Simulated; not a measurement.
## How much do the gradients of VOF3 depend on the method?

Cell: a computed structure from the Materials Project (it need not be an observed phase), atoms as given.

```cif
data_VOF3
_symmetry_space_group_name_H-M 'P-42_1m'
_symmetry_Int_Tables_number 113
_cell_length_a 8.0787
_cell_length_b 8.0787
_cell_length_c 3.9066
_cell_angle_alpha 90.000
_cell_angle_beta 90.000
_cell_angle_gamma 90.000
loop_
_atom_site_label
_atom_site_type_symbol
_atom_site_symmetry_multiplicity
_atom_site_Wyckoff_symbol
_atom_site_fract_x
_atom_site_fract_y
_atom_site_fract_z
V V 4 e 0.8630 0.6370 0.1692
O O 4 e 0.8718 0.6282 0.7600
F9 F 4 e 0.1012 0.6012 0.2492
F10 F 8 f 0.6547 0.6114 0.2524
```

One atom of each set is listed.

First run. All values are calculated (DFT, PBE, plane waves and PAW, scalar-relativistic, 420 eV cutoff, Γ-centred 3×3×5 k-points, Fermi–Dirac smearing 0.02 eV), not measured.

```csv
site,V_zz (10²¹ V/m²),η
V,3.77,0.94
O,1.12,0.63
F9,-8.52,0.74
F10,7.23,0.84
```

Second run. The same atoms and settings, except that the functional is r2SCAN and the cutoff is 500 eV.

**Question.** What does the second run give?

**Answer.** 

| site | V_zz | η | change of V_zz |
| --- | --- | --- | --- |
| V | 3.61 | 0.86 | -0.16 |
| O | -1.12 | 0.87 | – |
| F9 | -8.52 | 0.77 | 0.00 |
| F10 | 7.81 | 0.77 | +0.58 |

The largest change of V_zz along a kept axis is on F10, from 7.23 to 7.81. In per cent, |V_zz| changes by -4 on V, 0 to +8 on F (all sites that start above 0.5, bar those whose gradient vanishes or changes sign or whose main axis turns by over 40°). On O the largest principal value lies along another axis in the second run, so the two V_zz can't be compared directly.

For the first run: The largest force is 0.5 eV/Å, so the atoms aren't at the calculated equilibrium and relaxing them would move these values.
For the second run: The largest force is 1.0 eV/Å, so the atoms aren't at the calculated equilibrium and relaxing them would move these values.

Cost: of two timed runs behind this (inputs of 20 atoms), the shorter took 46 s of wall time and the longer 82 s, on one thread of Arm Neoverse V1. Launch command: `dft run input.yaml --threads 1 --pin off --max-ram 2560MiB --backend cpu --events-out ev --progress --plain --runs-dir out`. The hosts were shared with other jobs. The program was a development build.
